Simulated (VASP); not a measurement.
The system is Si (a cell with a defect).

```
Si
1.0
     0.00000    8.15550    8.15550
     5.43700    0.00000    5.43700
     5.43700    5.43700    0.00000
Si
23
Direct
  0.99886 0.00144 0.50154
  0.99869 0.50000 0.00196
  0.00003 0.49816 0.50098
  0.32950 0.00002 0.00081
  0.32812 0.00142 0.50586
  0.32888 0.50361 0.00230
  0.33193 0.50025 0.50102
  0.66538 0.00527 0.00546
  0.66896 0.00300 0.49279
  0.66846 0.49391 0.00270
  0.66685 0.50035 0.50053
  0.07809 0.12124 0.12247
  0.07728 0.11918 0.64525
  0.07856 0.63853 0.12222
  0.08078 0.62619 0.62682
  0.41213 0.12645 0.12854
  0.41795 0.12368 0.62420
  0.41767 0.62357 0.12447
  0.41609 0.62533 0.62621
  0.76857 0.11717 0.11575
  0.74857 0.12320 0.62900
  0.74853 0.62896 0.12339
  0.74967 0.62678 0.62651
```

Base run:

| Property | Result |
| --- | --- |
| Program | VASP 6.6.1 |
| Functional | PBEsol |
| Potentials or basis | VASP PAW PBE potentials, release 64 (Si) |
| Cutoff | 350 eV |
| k mesh | 2 × 3 × 3 |
| Occupations | gaussian, width 0.03 eV |
| Spin | collinear spin, ferromagnetic start |
| Starting moments | [0.0, 0.0, 0.0, 0.0, 0.0, 0.0, 0.0, 0.0, 0.0, 0.0, 0.0, 0.75, 0.75, 0.75, 0.0, 0.0, 0.0, 0.0, 0.0, 0.75, 0.0, 0.0, 0.0] μB |
| Fixed moment | 3 μB |

Its results: net moment 3.00 μB per cell; largest force 0.027 eV/Å.

Task: After a change of settings the same cell gave: net moment 0.06 μB per cell; largest force 0.442 eV/Å. Which change was it?
A. fixed moment from 3 μB to none
B. functional from PBEsol to LDA; potentials or basis from VASP PAW PBE potentials, release 64 (Si) to VASP PAW LDA potentials, release 64 (Si)
C. fixed moment from 3 μB to 1 μB

Result: A.

Caveats: the PAW data sets were made with another functional, which shifts forces and pressure a little; the cell was measured hot, at 618 K; the total moment is fixed, so each spin has its own Fermi level (some runs).

Wall times with 23 atoms in the input: LDA single point, 3.1 min; PBEsol single point (3 runs), 3 to 4.3 min each. They ran on one MPI rank of Intel Xeon 6975P-C (Granite Rapids). Launch command: `mpirun -np 1 vasp_std > vasp.out`. Each time covers all that its run computed. The hosts were shared with other jobs.
